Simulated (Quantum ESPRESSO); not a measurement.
# ZrC (Fm-3m) in Quantum ESPRESSO: a series of runs

One crystal, ZrC, is run at these levels: LDA, PBE; tasks: phonons.

Program: Quantum ESPRESSO 7.5. These are calculated values, not measurements. Logs are shortened: lines on timing, memory, paths and dates and some standing lists are left out, and cuts for length are marked.

### 1 Starting point

It takes space group Fm-3m (No. 225, cubic). The conventional cell has a = 4.730 Å, b = 4.730 Å, c = 4.730 Å, α = 90.00°, β = 90.00°, γ = 90.00°. Around Zr (site symmetry m-3m) lie 6 C at 2.37 Å. C (site symmetry m-3m) is surrounded by 6 Zr at 2.37 Å.

### 2 Phonons, LDA, target pressure 20 GPa, at which the enthalpy is minimised

File pw.in:

```
&CONTROL
  calculation = 'scf'
  prefix = 'pwscf'
  outdir = './tmp'
  pseudo_dir = './pseudo'
  tprnfor = .true.
  tstress = .true.
  disk_io = 'low'
/
&SYSTEM
  ibrav = 0
  nat = 2
  ntyp = 2
  ecutwfc = 45
  ecutrho = 360
  nbnd = 14
  occupations = 'smearing'
  smearing = 'mv'
  degauss = 0.01469973
/
&ELECTRONS
  conv_thr = 4d-10
  electron_maxstep = 120
  mixing_beta = 0.5
/
ATOMIC_SPECIES
Zr    91.2240 zr_lda_v1.uspp.F.UPF
C     12.0110 c_lda_v1.2.uspp.F.UPF
CELL_PARAMETERS bohr
   0.0000000000    4.4692022847    4.4692022847
   4.4692022847    0.0000000000    4.4692022847
   4.4692022847    4.4692022847    0.0000000000
ATOMIC_POSITIONS bohr
Zr     4.4692022847    4.4692022847    4.4692022847
C      0.0000000000    0.0000000000    0.0000000000
K_POINTS automatic
10 10 10 0 0 0
```

File relax.in:

```
&CONTROL
  calculation = 'vc-relax'
  prefix = 'pwscf'
  outdir = './tmp'
  pseudo_dir = './pseudo'
  tprnfor = .true.
  tstress = .true.
  disk_io = 'low'
  nstep = 40
  forc_conv_thr = 0.0001
  etot_conv_thr = 1d-06
/
&SYSTEM
  ibrav = 0
  nat = 2
  ntyp = 2
  ecutwfc = 45
  ecutrho = 360
  nbnd = 14
  occupations = 'smearing'
  smearing = 'mv'
  degauss = 0.01469973
/
&ELECTRONS
  conv_thr = 4d-10
  electron_maxstep = 120
  mixing_beta = 0.5
/
&IONS
  ion_dynamics = 'bfgs'
/
&CELL
  cell_dynamics = 'bfgs'
  press = 200
  press_conv_thr = 0.2
/
ATOMIC_SPECIES
Zr    91.2240 zr_lda_v1.uspp.F.UPF
C     12.0110 c_lda_v1.2.uspp.F.UPF
CELL_PARAMETERS bohr
   0.0000000000    4.4692022847    4.4692022847
   4.4692022847    0.0000000000    4.4692022847
   4.4692022847    4.4692022847    0.0000000000
ATOMIC_POSITIONS bohr
Zr     4.4692022847    4.4692022847    4.4692022847
C      0.0000000000    0.0000000000    0.0000000000
K_POINTS automatic
10 10 10 0 0 0
```

File scf2.in:

```
&CONTROL
  calculation = 'scf'
  prefix = 'pwscf'
  outdir = './tmp'
  pseudo_dir = './pseudo'
  tprnfor = .true.
  tstress = .true.
  disk_io = 'low'
/
&SYSTEM
  ibrav = 0
  nat = 2
  ntyp = 2
  ecutwfc = 45
  ecutrho = 360
  nbnd = 14
  occupations = 'smearing'
  smearing = 'mv'
  degauss = 0.01469973
/
&ELECTRONS
  conv_thr = 1d-13
  electron_maxstep = 120
  mixing_beta = 0.5
  startingpot = 'file'
  startingwfc = 'file'
/
ATOMIC_SPECIES
Zr    91.2240 zr_lda_v1.uspp.F.UPF
C     12.0110 c_lda_v1.2.uspp.F.UPF
CELL_PARAMETERS bohr
   0.0000000000    4.2839040174    4.2839040174
   4.2839040174    0.0000000000    4.2839040174
   4.2839040174    4.2839040174    0.0000000000
ATOMIC_POSITIONS bohr
Zr     4.2839040174    4.2839040174    4.2839040174
C      0.0000000000    0.0000000000    0.0000000000
K_POINTS automatic
10 10 10 0 0 0
```

File ph.in:

```
phonons of ZrC
&INPUTPH
  prefix = 'pwscf'
  outdir = './tmp'
  tr2_ph = 1d-18
  fildyn = 'dyn'
  niter_ph = 90
  alpha_mix(1) = 0.4
/
0.0000000000 0.0000000000 0.0000000000
```

File dynmat.in:

```
&INPUT
  fildyn = 'dyn'
  asr = 'crystal'
  filout = 'dynmat.disp'
  fileig = 'dynmat.eig'
/
```

Potentials or basis: GBRV 1.5 LDA.

The run is started by

```sh
OMP_NUM_THREADS=1 pw.x -in pw.in > pw.out
OMP_NUM_THREADS=1 pw.x -in relax.in > relax.out
OMP_NUM_THREADS=1 pw.x -in scf2.in > scf2.out
OMP_NUM_THREADS=1 ph.x -in ph.in > ph.out
OMP_NUM_THREADS=1 dynmat.x -in dynmat.in > dynmat.out
```

pw.out:

```text
This program is part of the open-source Quantum ESPRESSO suite
     for quantum simulation of materials; please cite
[... 9 lines left out ...]
     --------------------
     sticks:   dense  smooth     PW     G-vecs:    dense   smooth      PW
     Sum        1003     499    163                20539     7391    1363

     Using Slab Decomposition

     bravais-lattice index     =            0
     lattice parameter (alat)  =       6.3204  a.u.
     unit-cell volume          =     178.5336 (a.u.)^3
     number of atoms/cell      =            2
     number of atomic types    =            2
     number of electrons       =        16.00
     number of Kohn-Sham states=           14
     kinetic-energy cutoff     =      45.0000  Ry
     charge density cutoff     =     360.0000  Ry
     scf convergence threshold =      4.0E-10
     mixing beta               =       0.5000
     number of iterations used =            8  plain     mixing
     Exchange-correlation= SLA  PZ   NOGX NOGC
                           (   1   1   0   0   0   0   0)

     celldm(1)=   6.320406  celldm(2)=   0.000000  celldm(3)=   0.000000
     celldm(4)=   0.000000  celldm(5)=   0.000000  celldm(6)=   0.000000

[... 8 lines left out ...]
               b(3) = (  0.707107  0.707107 -0.707107 )

     PseudoPot. # 1 for Zr read from file:
     zr_lda_v1.uspp.F.UPF
     Pseudo is Ultrasoft + core correction, Zval = 12.0
     Generated by new atomic code, or converted to UPF format
     Using radial grid of  887 points,  6 beta functions with:
                l(1) =   0
                l(2) =   0
                l(3) =   1
                l(4) =   1
                l(5) =   2
                l(6) =   2
     Q(r) pseudized with  6 coefficients,  rinner =    1.200   1.200   1.200
                                                       1.200   1.200

     PseudoPot. # 2 for C  read from file:
     c_lda_v1.2.uspp.F.UPF
     Pseudo is Ultrasoft + core correction, Zval =  4.0
     Generated by new atomic code, or converted to UPF format
     Using radial grid of  721 points,  4 beta functions with:
                l(1) =   0
                l(2) =   0
                l(3) =   1
                l(4) =   1
     Q(r) pseudized with  8 coefficients,  rinner =    1.100   1.100   1.100

     atomic species   valence    mass     pseudopotential
     Zr               12.00    91.22400     Zr( 1.00)
     C                 4.00    12.01100     C ( 1.00)

     48 Sym. Ops., with inversion, found

   Cartesian axes

     site n.     atom                  positions (alat units)
         1        Zr     tau(   1) = (   0.7071068   0.7071068   0.7071068  )
         2        C      tau(   2) = (   0.0000000   0.0000000   0.0000000  )

     number of k points=    47  Marzari-Vanderbilt smearing, width (Ry)=  0.0147
                       cart. coord. in units 2pi/alat
        k(    1) = (   0.0000000   0.0000000   0.0000000), wk =   0.0020000
        k(    2) = (   0.0707107   0.0707107  -0.0707107), wk =   0.0160000
        k(    3) = (   0.1414214   0.1414214  -0.1414214), wk =   0.0160000
        k(    4) = (   0.2121320   0.2121320  -0.2121320), wk =   0.0160000
        k(    5) = (   0.2828427   0.2828427  -0.2828427), wk =   0.0160000
        k(    6) = (  -0.3535534  -0.3535534   0.3535534), wk =   0.0080000
[... 39 lines left out ...]
        k(   46) = (  -0.0707107  -0.3535534   0.6363961), wk =   0.0480000
        k(   47) = (  -0.7071068   0.2828427   0.0000000), wk =   0.0240000

     Dense  grid:    20539 G-vectors     FFT dimensions: (  40,  40,  40)

     Smooth grid:     7391 G-vectors     FFT dimensions: (  27,  27,  27)

     Initial potential from superposition of free atoms

     starting charge      15.9982, renormalised to      16.0000

     negative rho (up, down):  5.934E-02 0.000E+00
     Starting wfcs are   17 randomized atomic wfcs

     Self-consistent Calculation

     iteration #  1     ecut=    45.00 Ry     beta= 0.50
     Davidson diagonalization with overlap
     ethr =  1.00E-02,  avg # of iterations =  2.4

     negative rho (up, down):  6.066E-02 0.000E+00

     total energy              =    -110.70752249 Ry
     estimated scf accuracy    <       0.62313975 Ry

     iteration #  2     ecut=    45.00 Ry     beta= 0.50
     Davidson diagonalization with overlap
     ethr =  3.89E-03,  avg # of iterations =  2.0
[... 78 lines left out ...]
     iteration # 11     ecut=    45.00 Ry     beta= 0.50
     Davidson diagonalization with overlap
     ethr =  1.19E-11,  avg # of iterations =  2.0

     negative rho (up, down):  6.175E-02 0.000E+00

     End of self-consistent calculation

          k = 0.0000 0.0000 0.0000 (   941 PWs)   bands (ev):

   -33.6169 -11.3903 -11.3903 -11.3903   3.3042  15.3399  15.3399  15.3399
    15.4412  15.4412  15.4412  17.1546  17.1546  21.5661

          k = 0.0707 0.0707-0.0707 (   914 PWs)   bands (ev):

   -33.6080 -11.4729 -11.3977 -11.3977   3.5261  14.0400  14.3385  14.3385
    15.8121  15.8121  16.2601  18.2429  18.2429  22.0236

          k = 0.1414 0.1414-0.1414 (   914 PWs)   bands (ev):
[... 131 lines left out ...]
   -33.4941 -12.0553 -11.6875 -11.6422   4.6607  12.1114  12.4868  14.0059
    14.6441  19.3093  19.8275  19.8801  22.2833  24.8292

          k = 0.0000-0.5657 0.5657 (   922 PWs)   bands (ev):

   -33.4921 -12.0087 -11.7887 -11.6153   4.9302  11.7952  12.1931  13.2498
    15.3360  19.4075  19.7594  20.7912  21.9615  25.6471

          k =-0.7071 0.0000 0.0000 (   934 PWs)   bands (ev):

   -33.4911 -12.0863 -11.6603 -11.6603   4.5155  12.3485  12.6620  14.4571
    14.4571  18.7637  19.9079  19.9079  22.2461  24.4624

          k = 0.2828 0.1414 0.0000 (   913 PWs)   bands (ev):

   -33.5658 -11.7508 -11.5162 -11.4409   4.5060  11.4913  13.0660  13.1277
    15.5332  17.8515  18.0457  19.0186  21.3713  24.2006

          k = 0.3536 0.2121-0.0707 (   907 PWs)   bands (ev):

   -33.5402 -11.9213 -11.5754 -11.4655   5.1220  10.7349  12.2515  12.6026
    16.1641  18.3515  18.9268  20.2077  22.5944  24.5548

          k =-0.2828-0.4243 0.5657 (   909 PWs)   bands (ev):
[... 41 lines left out ...]
   -33.4940 -11.9967 -11.7679 -11.6340   5.0245  11.7069  12.1618  12.7867
    15.8765  19.0826  19.8495  20.6816  22.1228  25.8607

          k = 0.0000-0.4243 0.5657 (   909 PWs)   bands (ev):

   -33.4951 -11.9075 -11.8912 -11.5967   5.3068  11.1249  12.0825  12.4207
    16.8186  18.3890  19.7260  21.4469  22.1006  26.8923

          k =-0.7071 0.1414 0.0000 (   916 PWs)   bands (ev):

   -33.4910 -12.0469 -11.7023 -11.6674   4.7254  12.2630  12.3734  13.3591
    15.2143  19.5586  19.7164  19.9112  22.1416  25.1576

          k =-0.1414-0.4243 0.7071 (   910 PWs)   bands (ev):

   -33.4988 -11.9688 -11.7802 -11.6102   5.2712  11.1740  12.1301  12.3331
    16.7478  18.5214  19.8035  20.6941  22.6041  26.0587

          k =-0.0707-0.3536 0.6364 (   904 PWs)   bands (ev):

   -33.4939 -11.9313 -11.8391 -11.6366   5.2886  11.2943  12.0648  12.2858
    17.5796  17.6085  19.8494  21.5591  21.6407  26.8128

          k =-0.7071 0.2828 0.0000 (   912 PWs)   bands (ev):

   -33.4909 -11.9424 -11.8108 -11.6788   5.1174  12.0152  12.1082  12.1137
    16.7570  18.4080  19.9164  20.8715  21.6680  27.0701

     the Fermi energy is    14.4105 ev

!    total energy              =    -110.95800431 Ry
     estimated scf accuracy    <          5.7E-12 Ry
     smearing contrib. (-TS)   =       0.00001391 Ry
     internal energy E=F+TS    =    -110.95801822 Ry

     The total energy is F=E-TS. E is the sum of the following terms:
     one-electron contribution =      -8.54917194 Ry
     hartree contribution      =      12.66232900 Ry
     xc contribution           =     -21.29691362 Ry
     ewald contribution        =     -93.77426165 Ry

     convergence has been achieved in  11 iterations

     negative rho (up, down):  6.175E-02 0.000E+00

     Forces acting on atoms (cartesian axes, Ry/au):

     atom    1 type  1   force =     0.00000000   -0.00000000   -0.00000000
     atom    2 type  2   force =    -0.00000000   -0.00000000    0.00000000

     Total force =     0.000000     Total SCF correction =     0.000000

     Computing stress (Cartesian axis) and pressure

     negative rho (up, down):  6.175E-02 0.000E+00
          total   stress  (Ry/bohr**3)                   (kbar)     P=     -124.55
  -0.00084669   0.00000000  -0.00000000         -124.55        0.00       -0.00
   0.00000000  -0.00084669  -0.00000000            0.00     -124.55       -0.00
  -0.00000000  -0.00000000  -0.00084669           -0.00       -0.00     -124.55

=------------------------------------------------------------------------------=
   JOB DONE.
=------------------------------------------------------------------------------=
```

It took 2.9 min on 1 thread of Arm Neoverse V1, shared host; peak memory 0.12 GiB.

What came out:

```yaml
Free_energy: -1509.6181 eV
Relaxed_volume: 11.65 Å³/atom
Relaxed_cell: a = 3.206 Å, b = 3.206 Å, c = 3.206 Å, α = 60.00°, β = 60.00°, γ = 60.00°
Space_group_after_relaxing_to_0.05_Å: Fm-3m (No. 225)
Pressure_after_relaxing: 19.9 GPa
Band_gap_on_the_k_mesh: none (metal or under the smearing width)
Highest_phonon_frequency_at_Γ: 525 cm⁻¹
```

Step by step:
| step | energy change (eV) | largest force (eV/Å) | pressure (GPa) | volume (Å³) |
| --- | --- | --- | --- | --- |
| 1 | 0.0000 | 0.0000 | -12.46 | 26.46 |
| 2 | 0.2093 | 0.0000 | 35.14 | 22.32 |
| 3 | 0.0196 | 0.0000 | 17.49 | 23.48 |
| 4 | 0.0399 | 0.0000 | 19.85 | 23.31 |
| 5 | 0.0412 | 0.0000 | 20.00 | 23.30 |

Final structure:
```cif
data_structure
_symmetry_space_group_name_H-M 'P 1'
_symmetry_Int_Tables_number 1
_cell_length_a 3.2059
_cell_length_b 3.2059
_cell_length_c 3.2059
_cell_angle_alpha 60.000
_cell_angle_beta 60.000
_cell_angle_gamma 60.000
_cell_volume 23.30
loop_
_atom_site_label
_atom_site_type_symbol
_atom_site_fract_x
_atom_site_fract_y
_atom_site_fract_z
_atom_site_occupancy
Zr1 Zr 0.50000 0.50000 0.50000 1
C1 C 0.00000 0.00000 0.00000 1
```

Levels at points of the mesh, in eV from the Fermi level:
| k point | band 5 | band 6 | band 7 | band 8 | band 9 | band 10 | band 11 | band 12 |
| --- | --- | --- | --- | --- | --- | --- | --- | --- |
| (0.00, 0.00, 0.00) | -11.53 | 0.95 | 0.95 | 0.95 | 1.06 | 1.06 | 1.06 | 3.11 |
| (0.00, 0.00, -0.50) | -7.80 | -5.75 | -3.33 | -3.33 | 5.05 | 5.05 | 5.98 | 7.03 |
| (0.00, -0.50, -0.50) | -10.46 | -2.19 | -1.80 | 0.20 | 0.20 | 5.05 | 6.45 | 6.45 |

Phonon frequencies in cm⁻¹ (negative: imaginary):
```tsv
q point	frequencies
(0.000, 0.000, 0.000)	-5 -5 -5 525 525 525
```

Optical modes at Γ, degenerate ones joined:
```tsv
cm⁻¹	components	symmetry	active in
525	3	T1u	IR
```

Caveat: the cell is more than 3 GPa from zero pressure, which shifts response properties.

(Part 1 of 3 ends here.)
